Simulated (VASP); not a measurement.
The system is PdPt.

```
Pt Pd
1.0
     1.38340    0.79871    4.56037
    -1.38340    0.79871    4.56037
     0.00000   -1.59741    4.56037
Pt Pd
1 1
Direct
  0.50000 0.50000 0.50000
  0.00000 0.00000 0.00000
```

The cell comes from a database or a generator and needn't be the stable form of this composition.

Base run:

| Property | Result |
| --- | --- |
| Program | VASP 6.6.1 |
| Functional | r2SCAN |
| Potentials or basis | VASP PAW PBE potentials, release 64 (Pt, Pd) |
| Cutoff | 520 eV |
| k mesh | 8 × 8 × 8 |
| Occupations | fermi-dirac, width 0.05 eV |
| Spin | spin-orbit coupling, no magnetisation |

Its results: pressure 0.7 GPa.

Q: The run is repeated on the same cell with these changes: spin from spin-orbit coupling, no magnetisation to no spin polarisation. What comes out?

A: Pressure 0.2 GPa.

Caveats: the PAW data sets were made with another functional, which shifts forces and pressure a little.

Wall-clock times with 2 atoms in the input: r2SCAN band structure, 2.6 min; r2SCAN band structure with spin-orbit coupling, 19 min. They ran on one MPI rank of Intel Xeon 6975P-C (Granite Rapids). This isn't a like-for-like benchmark. The hosts were shared with other jobs, which can slow a run.
